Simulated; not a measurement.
**ThSb: LDA, GGA and meta-GGA on one cell**

Aim: hold the geometry of ThSb and change the functional (LDA, PBEsol, r²SCAN), with LAPW and PAW, to see how pressure and electronic structure move.

Method: DFT, scalar-relativistic, functionals as named in each step.

## 1. The system as given

It takes space group Fm-3m (No. 225, cubic). Conventional cell: a = 6.318 Å, b = 6.318 Å, c = 6.318 Å, α = 90.00°, β = 90.00°, γ = 90.00°. Around Th (site symmetry m-3m) lie 6 Sb at 3.16 Å. Sb (site symmetry m-3m) is surrounded by 6 Th at 3.16 Å.

Coordinates:

```xyz
2
Lattice="0.0000 3.1590 3.1590 3.1590 0.0000 3.1590 3.1590 3.1590 0.0000" Properties=species:S:1:pos:R:3 pbc="T T T"
Th    0.0000    0.0000    0.0000
Sb    3.1590    3.1590    3.1590
```

Atoms are numbered in the order of the input: Th1, Sb2.

## 2. LDA, LAPW

The input, input.yaml:

```yaml
crystal:
  lattice:
    - [0.0, 3.159, 3.159]
    - [3.159, 0.0, 3.159]
    - [3.159, 3.159, 0.0]
  atoms:
    - { symbol: Th, position: [0.0, 0.0, 0.0] }
    - { symbol: Sb, position: [0.5, 0.5, 0.5] }
kpoints:
  mp_grid: { grid: [10, 10, 10] }
  band_path:
    path:
      - [0.0, 0.0, 0.0]
      - [0.5, 0.0, 0.5]
      - [0.625, 0.25, 0.625]
      - [0.375, 0.375, 0.75]
      - [0.0, 0.0, 0.0]
      - [0.5, 0.5, 0.5]
      - [0.5, 0.25, 0.75]
      - [0.5, 0.0, 0.5]
    npoints: 5
scf:
  occupations: { method: fermi_dirac, width: 0.05 }
hamiltonian:
  xc: lda
  pseudopotentials: { kind: all_electron, lapw: { basis_error: 0.0005 } }
output:
  forces: true
  stress: true
  eigenvalues: true
```

Standard output, cut to the lines that bear on the results:

```text
LAPW: plane waves up to 7.122 Å⁻¹, error target 5.0e-4 eV per atom; small_component_spin mean_spin; Sb in spheres of 1.601 Å, 23 of its electrons in bands, Dirac shells []; Th in spheres of 1.558 Å, 30 of its electrons in bands, Dirac shells []
[...]
Pseudopotentials: kind: all_electron
Pseudopotential: Th, LAPW, valence charge 30, Koelling and Harmon's equation, gaussian nucleus
Pseudopotential: Sb, LAPW, valence charge 23, Koelling and Harmon's equation, gaussian nucleus
Functional definition: SPW92
[...]
Crystal: 2 atoms, lattice volume = 63.049 Å³
Basis set: ecut = 193.27736894840282 eV, 387 PW (Γ), exchange–correlation at level 2
Bands: 32, of which v1, the nominal top of the filled ones, is band 27 counted from 1 (26 counted from 0)
Symmetry: 48 space group operations
Space group: Fm-3m (ITA 225), of the structure as read, at distance tolerance 4.0e-5 Å
k-points: 47 of 1000
[...]
SCF iter   1: F=—  HF=-895163.336833 eV  |F-HF|=—  |Δ(HF+E_count)|=         —  Δρ=1.48e-2  dr2=2.75e-1  ethr=5.18e-4  ⟨swp⟩=2.8  Hψ=9882  notcnv=0
[...]
the basis was enlarged: its passes take 47.3 KiB over the memory plan, 1 of 1 planned eigensolver slots
[...]
SCF iter   9: F=-895163.248005 eV  HF=-895163.248005 eV  |F-HF|=1.72e-8  |Δ(HF+E_count)|=   1.41e-8  Δρ=8.68e-6  dr2=2.34e-8  ethr=3.32e-10  ⟨swp⟩=2.0  Hψ=4657  notcnv=0
[...]
NSCF: frozen V_eff on 36 k-points
SCF converged after 9 iterations
Free energy (F): -895163.248005 eV
[...]
E sigma→0 (E₀):  -895163.241289 eV
Entropy (-TS):   -0.013432 eV (-6.716 meV/atom)
Fermi energy:    16.754051 eV
[...]
--- Forces (eV/Å), atoms counted from 1 ---
  atom   1  Th     0.00000000    -0.00000000    -0.00000000
  atom   2  Sb     0.00000000    -0.00000000     0.00000000
[...]
--- Stress (GPa, compression-positive) ---
       -2.396621       0.000000      -0.000000
        0.000000      -2.396621       0.000000
       -0.000000       0.000000      -2.396621
  P = ⅓ Tr σ = -2.3966 GPa (-23.966 kbar)
--- Band table (eV; the first three rows and the last of 47) ---
[...]
```

It took 20 s on 1 thread, shared host.

In short: pressure -2.40 GPa; no gap.

## 3. LDA, PAW

Edit input.yaml of step 2 so:

```diff
@@ -25,3 +25,3 @@
   xc: lda
-  pseudopotentials: { kind: all_electron, lapw: { basis_error: 0.0005 } }
+  pseudopotentials: { kind: paw }
 output:
@@ -30 +30,2 @@
   eigenvalues: true
+  efg: { contact_densities: true }
```

Standard output, cut to the lines that bear on the results:

```text
Sb, Th: output.efg is read without spin–orbit coupling, which moves field gradients at and beside such atoms by some per cent and up to a factor of two; PAW files take it under magnetization.noncollinear and magnetization.spin_orbit
[...]
Pseudopotentials: kind: paw
Pseudopotential: Th, paw, valence charge 12, recommended cutoff 420 eV (normal)
Pseudopotential: Sb, paw, valence charge 15, recommended cutoff 420 eV (normal)
[... 1 set-up line as earlier in the session ...]
[...]
Crystal: 2 atoms, lattice volume = 63.049 Å³
Basis set: ecut = 420 eV, 1243 PW (Γ)
Bands: 18, of which v1, the nominal top of the filled ones, is band 14 counted from 1 (13 counted from 0)
[... 2 set-up lines as earlier in the session ...]
k-points: 47 of 1000
[...]
  atom   1  Th     0.00000000    -0.00000000     0.00000000
  atom   2  Sb     0.00000000     0.00000000    -0.00000000
[...]
--- Stress (GPa, compression-positive) ---
       -2.448797       0.000000       0.000000
        0.000000      -2.448797      -0.000000
       -0.000000      -0.000000      -2.448797
  P = ⅓ Tr σ = -2.4488 GPa (-24.488 kbar)
--- PAW observables at the nuclei: V_zz in 10²¹ V/m², potentials from the cell's mean, atoms counted from 1 ---
  atom   1  Th V_zz =    +0.000000   η = 0.0000   by run symmetry: forbidden
            electrostatic potential = -20417.890524 V   contact ρ = 30952351.825354 e/Å³
  atom   2  Sb V_zz =    +0.000000   η = 0.0000   by run symmetry: forbidden
            electrostatic potential = -8414.687995 V   contact ρ = 1344711.823100 e/Å³
--- Band table (eV; the first three rows and the last of 47) ---
  k-point 0: bands = ["-27.5744", "-15.7915", "-15.7915", "-15.7438", "-15.7438", "-15.7438", "-5.2760", "-5.2760", "-5.2760", "2.2101", "11.5380", "11.5380", "11.5380", "12.7193", "12.7193", "12.7193", "13.6235", "13.6645"]
[...]
```

Wall time 6.2 s (1 thread, shared host).

Read from it: pressure -2.45 GPa; no gap.

## 4. PBEsol, LAPW

Edit input.yaml of step 3 so:

```diff
@@ -24,4 +24,4 @@
 hamiltonian:
-  xc: lda
-  pseudopotentials: { kind: paw }
+  xc: pbesol
+  pseudopotentials: { kind: all_electron, lapw: { basis_error: 0.0005 } }
 output:
@@ -30,2 +30 @@
   eigenvalues: true
-  efg: { contact_densities: true }
```

Standard output, cut to the lines that bear on the results:

```text
LAPW: plane waves up to 7.124 Å⁻¹, error target 5.0e-4 eV per atom; small_component_spin mean_spin; Sb in spheres of 1.600 Å, 23 of its electrons in bands, Dirac shells []; Th in spheres of 1.559 Å, 30 of its electrons in bands, Dirac shells []
[...]
[... 3 set-up lines as earlier in the session ...]
Functional definition: PBEsol
[...]
Crystal: 2 atoms, lattice volume = 63.049 Å³
Basis set: ecut = 193.36951374006196 eV, 387 PW (Γ), exchange–correlation at level 2
Bands: 32, of which v1, the nominal top of the filled ones, is band 27 counted from 1 (26 counted from 0)
[... 2 set-up lines as earlier in the session ...]
k-points: 47 of 1000
[...]
the basis was enlarged: its passes take 108.1 KiB over the memory plan, 1 of 1 planned eigensolver slots
[...]
SCF iter   9: F=-895418.904386 eV  HF=-895418.904386 eV  |F-HF|=2.41e-8  |Δ(HF+E_count)|=   1.72e-8  Δρ=8.74e-6  dr2=3.03e-8  ethr=7.11e-10  ⟨swp⟩=2.0  Hψ=4658  notcnv=0
[...]
NSCF: frozen V_eff on 36 k-points
SCF converged after 9 iterations
Free energy (F): -895418.904386 eV
[...]
E sigma→0 (E₀):  -895418.897791 eV
Entropy (-TS):   -0.013189 eV (-6.595 meV/atom)
Fermi energy:    16.878618 eV
[...]
--- Forces (eV/Å), atoms counted from 1 ---
  atom   1  Th     0.00000000    -0.00000000     0.00000000
  atom   2  Sb     0.00000000     0.00000000     0.00000000
[...]
--- Stress (GPa, compression-positive) ---
       -0.900667      -0.000000      -0.000000
       -0.000000      -0.900667       0.000000
       -0.000000       0.000000      -0.900667
  P = ⅓ Tr σ = -0.9007 GPa (-9.007 kbar)
--- Band table (eV; the first three rows and the last of 47) ---
[...]
```

Wall time 17 s (1 thread, shared host).

This run gives: pressure -0.90 GPa; no gap.

## 5. PBEsol, PAW

Edit input.yaml of step 4 so:

```diff
@@ -25,3 +25,3 @@
   xc: pbesol
-  pseudopotentials: { kind: all_electron, lapw: { basis_error: 0.0005 } }
+  pseudopotentials: { kind: paw }
 output:
@@ -30 +30,2 @@
   eigenvalues: true
+  efg: { contact_densities: true }
```

Standard output, cut to the lines that bear on the results:

```text
Sb, Th: output.efg is read without spin–orbit coupling, which moves field gradients at and beside such atoms by some per cent and up to a factor of two; PAW files take it under magnetization.noncollinear and magnetization.spin_orbit
[...]
[... 4 set-up lines as earlier in the session ...]
[...]
Crystal: 2 atoms, lattice volume = 63.049 Å³
Basis set: ecut = 420 eV, 1243 PW (Γ), exchange–correlation on 60×60×60 points (8 copies of the dense FFT grid, shifted against one another)
Bands: 18, of which v1, the nominal top of the filled ones, is band 14 counted from 1 (13 counted from 0)
[... 2 set-up lines as earlier in the session ...]
k-points: 47 of 1000
[...]
  atom   1  Th    -0.00000000     0.00000000    -0.00000000
  atom   2  Sb     0.00000000    -0.00000000    -0.00000000
[...]
--- Stress (GPa, compression-positive) ---
       -0.947556      -0.000000      -0.000000
        0.000000      -0.947556       0.000000
       -0.000000       0.000000      -0.947556
  P = ⅓ Tr σ = -0.9476 GPa (-9.476 kbar)
--- PAW observables at the nuclei: V_zz in 10²¹ V/m², potentials from the cell's mean, atoms counted from 1 ---
  atom   1  Th V_zz =    +0.000000   η = 0.0000   by run symmetry: forbidden
            electrostatic potential = -20417.635294 V   contact ρ = 31035236.464430 e/Å³
  atom   2  Sb V_zz =    +0.000000   η = 0.0000   by run symmetry: forbidden
            electrostatic potential = -8414.700914 V   contact ρ = 1348123.958354 e/Å³
--- Band table (eV; the first three rows and the last of 47) ---
  k-point 0: bands = ["-27.3400", "-15.6958", "-15.6958", "-15.6488", "-15.6488", "-15.6488", "-5.1146", "-5.1146", "-5.1146", "2.3835", "11.6836", "11.6836", "11.6836", "12.8371", "12.8371", "12.8371", "13.7719", "13.7742"]
[...]
```

Wall time 6.5 s (1 thread, shared host).

In short: pressure -0.95 GPa; no gap.

## 6. r²SCAN, LAPW

Edit input.yaml of step 5 so:

```diff
@@ -24,4 +24,4 @@
 hamiltonian:
-  xc: pbesol
-  pseudopotentials: { kind: paw }
+  xc: r2scan
+  pseudopotentials: { kind: all_electron, lapw: { basis_error: 0.0005 } }
 output:
@@ -30,2 +30 @@
   eigenvalues: true
-  efg: { contact_densities: true }
```

Standard output, cut to the lines that bear on the results:

```text
LAPW: plane waves up to 7.123 Å⁻¹, error target 5.0e-4 eV per atom; small_component_spin mean_spin; Sb in spheres of 1.600 Å, 23 of its electrons in bands, Dirac shells []; Th in spheres of 1.559 Å, 30 of its electrons in bands, Dirac shells []
[...]
[... 3 set-up lines as earlier in the session ...]
Functional definition: r2SCAN
[...]
Crystal: 2 atoms, lattice volume = 63.049 Å³
Basis set: ecut = 193.31399990464723 eV, 387 PW (Γ), exchange–correlation at level 3
Bands: 32, of which v1, the nominal top of the filled ones, is band 27 counted from 1 (26 counted from 0)
[... 2 set-up lines as earlier in the session ...]
k-points: 47 of 1000
[...]
the basis was enlarged: its passes take 3.3 MiB over the memory plan, 1 of 1 planned eigensolver slots
[...]
SCF iter   2: F=-895784.786286 eV  HF=-895784.786285 eV  |F-HF|=5.56e-7  |Δ(HF+E_count)|=   1.61e-6  Δρ=8.01e-6  dr2=1.15e-8  dr2_τ=1.75e-8  ethr=5.58e-11  ⟨swp⟩=3.0  Hψ=5282  notcnv=0
[...]
the run goes on from the SCF that solved its state again
NSCF: frozen V_eff on 36 k-points
SCF converged after 13 iterations
Free energy (F): -895784.786286 eV
[...]
E sigma→0 (E₀):  -895784.779970 eV
Entropy (-TS):   -0.012631 eV (-6.316 meV/atom)
Fermi energy:    17.238999 eV
[...]
--- Forces (eV/Å), atoms counted from 1 ---
  atom   1  Th     0.00000000    -0.00000000     0.00000000
  atom   2  Sb     0.00000000    -0.00000000    -0.00000000
[...]
--- Stress (GPa, compression-positive) ---
        2.442217       0.000000       0.000000
        0.000000       2.442217      -0.000000
        0.000000      -0.000000       2.442217
  P = ⅓ Tr σ = 2.4422 GPa (24.422 kbar)
--- Band table (eV; the first three rows and the last of 47) ---
[...]
```

It took 34 s on 1 thread, shared host.

Read from it: pressure 2.44 GPa; no gap.

## 7. r²SCAN, PAW

Edit input.yaml of step 6 so:

```diff
@@ -25,3 +25,3 @@
   xc: r2scan
-  pseudopotentials: { kind: all_electron, lapw: { basis_error: 0.0005 } }
+  pseudopotentials: { kind: paw }
 output:
@@ -30 +30,2 @@
   eigenvalues: true
+  efg: { contact_densities: true }
```

Standard output, cut to the lines that bear on the results:

```text
Sb, Th: output.efg is read without spin–orbit coupling, which moves field gradients at and beside such atoms by some per cent and up to a factor of two; PAW files take it under magnetization.noncollinear and magnetization.spin_orbit
[...]
[... 1 set-up line as earlier in the session ...]
Pseudopotential: Th, paw, valence charge 12, recommended cutoff 500 eV (meta_gga)
Pseudopotential: Sb, paw, valence charge 15, recommended cutoff 500 eV (meta_gga)
[... 1 set-up line as earlier in the session ...]
[...]
Crystal: 2 atoms, lattice volume = 63.049 Å³
Basis set: ecut = 500 eV, 1639 PW (Γ), exchange–correlation on 144×144×144 points (64 copies of the dense FFT grid, shifted against one another)
Bands: 18, of which v1, the nominal top of the filled ones, is band 14 counted from 1 (13 counted from 0)
[... 2 set-up lines as earlier in the session ...]
[...]
  atom   1  Th    -0.00000000     0.00000000     0.00000000
  atom   2  Sb     0.00000000     0.00000000     0.00000000
[...]
--- Stress (GPa, compression-positive) ---
        2.404003       0.000000      -0.000000
        0.000000       2.404003       0.000000
       -0.000000       0.000000       2.404003
  P = ⅓ Tr σ = 2.4040 GPa (24.040 kbar)
--- PAW observables at the nuclei: V_zz in 10²¹ V/m², potentials from the cell's mean, atoms counted from 1 ---
  atom   1  Th V_zz =    +0.000000   η = 0.0000   by run symmetry: forbidden
            electrostatic potential = -20416.843322 V   contact ρ = 31061829.529711 e/Å³
  atom   2  Sb V_zz =    -0.000000   η = 0.0000   by run symmetry: forbidden
            electrostatic potential = -8415.315050 V   contact ρ = 1349203.090962 e/Å³
--- Band table (eV; the first three rows and the last of 47) ---
  k-point 0: bands = ["-28.2785", "-16.3246", "-16.3246", "-16.2733", "-16.2733", "-16.2733", "-5.7054", "-5.7054", "-5.7054", "2.1231", "11.7522", "11.7522", "11.7522", "13.1893", "13.1893", "13.1893", "14.0338", "14.0338"]
[...]
```

It took 12 s on 1 thread, shared host.

In short: pressure 2.40 GPa; no gap.

## 8. Comparison

| run | pressure (GPa) | SCF cycles, all passes | time |
| --- | --- | --- | --- |
| LDA, LAPW | -2.40 | 9 | 20 s |
| LDA, PAW | -2.45 | 6 | 6.2 s |
| PBEsol, LAPW | -0.90 | 9 | 17 s |
| PBEsol, PAW | -0.95 | 6 | 6.5 s |
| r²SCAN, LAPW | 2.44 | 13 | 34 s |
| r²SCAN, PAW | 2.40 | 7 | 12 s |

## 9. Summary of results

```
               quantity      value
   pressure, LDA (LAPW)  -2.40 GPa
pressure, PBEsol (LAPW)  -0.90 GPa
pressure, r²SCAN (LAPW)   2.44 GPa
```

At the same cell the pressure rises in the order LDA (-2.4 GPa) < PBEsol (-0.9 GPa) < r²SCAN (2.4 GPa) (LAPW): the lower it is, the smaller the cell that the functional wants. Over the pairs set side by side here (LDA, PBEsol, r²SCAN), PAW stays within 0.05 GPa of LAPW. Spin-orbit coupling is left out, though the cell holds Th; in elements this heavy it can shift bands and gaps by tenths of an eV.
